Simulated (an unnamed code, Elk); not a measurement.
## ZnS: levels with and without spin–orbit coupling

```
Zn S
1.0
     3.81100    0.00000    0.00000
    -1.90550    3.30042    0.00000
     0.00000    0.00000    6.23400
Zn S
2 2
Cartesian
  0.0000 2.2003 0.0000
  1.9055 1.1001 3.1170
  0.0000 2.2003 2.4001
  1.9055 1.1001 5.5171
```

Atom numbers follow the list: Zn1, Zn2, S3, S4.

The cell is COD entry 9008878, as deposited and not checked against the literature; nothing was relaxed. It differs from other determinations.

All numbers are computed: DFT, PBE, all-electron APW+lo, Dirac cores, scalar-relativistic bands (Elk 11.2.3 with local patches); DFT, PBE, all-electron APW+lo, Dirac cores, scalar-relativistic bands with second-variational spin-orbit coupling (Elk 11.2.3 with local patches).

Numerical set-up: a Γ-centred 7×7×4 k mesh, Fermi–Dirac smearing of 0.0136 eV, R·Kmax = 8 on the mean sphere radius, lmax = 10, no spin polarisation; local orbitals for empty d or f shells were added to the species files; the unnamed code's LAPW agrees with Elk's plain run of this crystal within 0.15 eV in the gap (where the two part, Elk's levels and gaps are left out).

Levels between -4 and 3 eV, each run counted from its own valence-band top. Scalar levels are listed once for both spins; with the coupling every spinor state is counted. Levels near the edges of the range can cross them.

(1) At Γ (0.000, 0.000, 0.000) the scalar-relativistic levels are -0.86 (×2), -0.01 (×2), 0.00, 2.24, 2.99. What are they with spin–orbit coupling?

(2) At A (0.000, 0.000, 0.500) the scalar-relativistic levels are -2.76 (×2), -0.45 (×4). What are they with spin–orbit coupling?

(3) At M (0.500, 0.000, 0.000) the scalar-relativistic levels are -3.15, -2.25, -1.56, -0.98. What are they with spin–orbit coupling?

(4) Without the coupling the gap is 2.24 eV, direct at Γ. And with it?

Results:

(1) -0.89 (×2), -0.86 (×2), -0.07 (×2), -0.01 (×2), 0.00 (×2), 2.22 (×2), 2.97 (×2).

(2) -2.78 (×4), -0.49 (×4), -0.45 (×4).

(3) -3.17 (×2), -2.27 (×2), -1.58 (×2), -1.00 (×2).

(4) 2.22 eV, direct at Γ.

Wall-clock times with 4 atoms in the input: unnamed code, 73 s on one thread of Intel Xeon Platinum 8488C (Sapphire Rapids). Each time covers all that its run computed. The hosts were shared, so the times are rough. The unnamed code was a development build.
